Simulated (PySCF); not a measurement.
**Si under changes of volume**

One of the cells (20.165 Å³/atom); the others are scaled copies at fixed shape and fractional positions:

```
Si
1.0
     0.00000    2.72185    2.72185
     2.72185    0.00000    2.72185
     2.72185    2.72185    0.00000
Si
2
Direct
  0.50000 0.50000 0.50000
  0.75000 0.75000 0.75000
```

* Program: PySCF 2.14.0
* Functional: PBE
* Potentials or basis: DZVP-MOLOPT-SR/GTH-PBE (potentials made for PBE)
* k mesh: 8 × 8 × 8
* Occupations: fermi-dirac, width 0.05 eV
* Spin: no spin polarisation

| volume (Å³/atom) | energy over the lowest point (meV/atom) | gap on the mesh (eV) |
| --- | --- | --- |
| 18.955 | 31.44 | 0.58 |
| 19.358 | 15.43 | 0.62 |
| 19.761 | 5.22 | 0.65 |
| 20.165 | ? | ? |
| 20.568 | 0.00 | 0.72 |
| 20.971 | 4.01 | 0.75 |
| 21.375 | 11.86 | 0.77 |

Q: What does the run at 20.165 Å³/atom give?

A: Energy over the lowest point 0.25 meV/atom; gap on the mesh 0.69 eV.

Worked out: A Birch-Murnaghan fit of order 3 (a polynomial in V^(-2/3)) to the other rows has its minimum at 20.39 Å³/atom with B0 = V·E''(V) = 89 GPa and B' = 4.3. It gives 0.25 meV/atom at 20.165 Å³/atom, against the run's 0.25. A straight line through the other rows of the gap, of slope 1.61 eV per unit of ln V, gives 0.68 eV, against the run's 0.69.

Energies are extrapolated to zero smearing.

Caveats: the basis of atomic orbitals isn't converged, which shifts pressures, moduli and gaps.

A mesh can miss the band edges.

Timing: 7 timed runs behind this (inputs of 2 atoms) took 1.9 to 3.2 min of wall time each (median 2.6 min), on 2 threads of Intel Xeon at 2.5 GHz (Skylake/Cascade Lake). The hosts were shared with other jobs.
